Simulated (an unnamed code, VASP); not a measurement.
# ZnSe: VASP beside the unnamed code

INCAR

```
SYSTEM = ZnSe
PREC = Accurate
ENCUT = 520
EDIFF = 1E-6
ISMEAR = 0
SIGMA = 0.05
LREAL = .FALSE.
LASPH = .TRUE.
NELM = 100
ALGO = Fast
ISIF = 2
LWAVE = .FALSE.
LCHARG = .FALSE.
GGA = CA
NBANDS = 26
```

The input KPOINTS:

```
Automatic mesh
0
G
  9 9 4
  0 0 0
```

Contents of POSCAR:

```
ZnSe
1.0
    3.9799995206      0.0000000000     -0.0596999928
   -1.9899997603      3.4467806919      0.0298499964
   -0.0979500000      0.0000000000      6.5300000000
Zn Se
2 2
Direct
    0.3333333333      0.6666666667      0.0000000000
    0.6666666667      0.3333333333      0.5000000000
    0.3333333333      0.6666666667      0.3850000000
    0.6666666667      0.3333333333      0.8850000000
```

Input for the unnamed code:

```yaml
crystal:
  lattice:
    - [3.9799995206, 0.0, -0.0596999928]
    - [-1.9899997603, 3.4467806919, 0.0298499964]
    - [-0.09795, 0.0, 6.53]
  atoms:
    - { symbol: Zn, position: [0.3333333333, 0.6666666667, 0.0] }
    - { symbol: Zn, position: [0.6666666667, 0.3333333333, 0.5] }
    - { symbol: Se, position: [0.3333333333, 0.6666666667, 0.385] }
    - { symbol: Se, position: [0.6666666667, 0.3333333333, 0.885] }
basis:
  ecutwfc: 420
kpoints:
  mp_grid: { grid: [9, 9, 4] }
hamiltonian:
  xc: lda
scf:
  occupations: { method: gaussian, width: 0.05 }
output:
  forces: true
  stress: true
  eigenvalues: true
```

Change from the starting cell: strain -0.0300 x Voigt [0, 0, 0, 0, 1, 0], atoms carried along.

Alike in both runs: task single point; functional LDA; k mesh 9 × 9 × 4; occupations gaussian, width 0.05 eV; no spin polarisation.

```csv
,VASP,unnamed code
version,VASP 6.6.1,unnamed code
potentials or method,"VASP PAW LDA potentials, release 64 (Zn, Se)","scalar-relativistic, plane waves, PAW"
plane-wave cutoff (eV),520,420
valence electrons in the cell,36,56
```

The unnamed code gave:

| Property | Result |
| --- | --- |
| gap on the k mesh at the Fermi level (eV) | 1.13 |
| least direct gap on the mesh (eV) | 1.13 |
| pressure (GPa) | -2.2 |
| largest component of the traceless stress (GPa) | 1.13 |
| rms of the force components (eV/Å) | 0.197 |

Q: Which values does VASP return?

A: gap on the k mesh at the Fermi level (eV): 1.16; least direct gap on the mesh (eV): 1.16; pressure (GPa): -1.7; largest component of the traceless stress (GPa): 1.18; rms of the force components (eV/Å): 0.201.

Atom by atom the forces differ by 0.005 eV/Å (rms over components). The two sets of potentials don't hold the same shells in valence.

Cost of the runs:

- unnamed code: 16 s of wall time on 1 thread (processor not recorded), started by `dft run input.yaml --threads 1 --pin off --max-ram 1228MiB --backend cpu --events-out ev --progress --plain --runs-dir out`.

Each run was timed once on a shared host, so it is rough. A time includes anything else that the run computed. The unnamed code was a development build. These times show the scale of the cost.
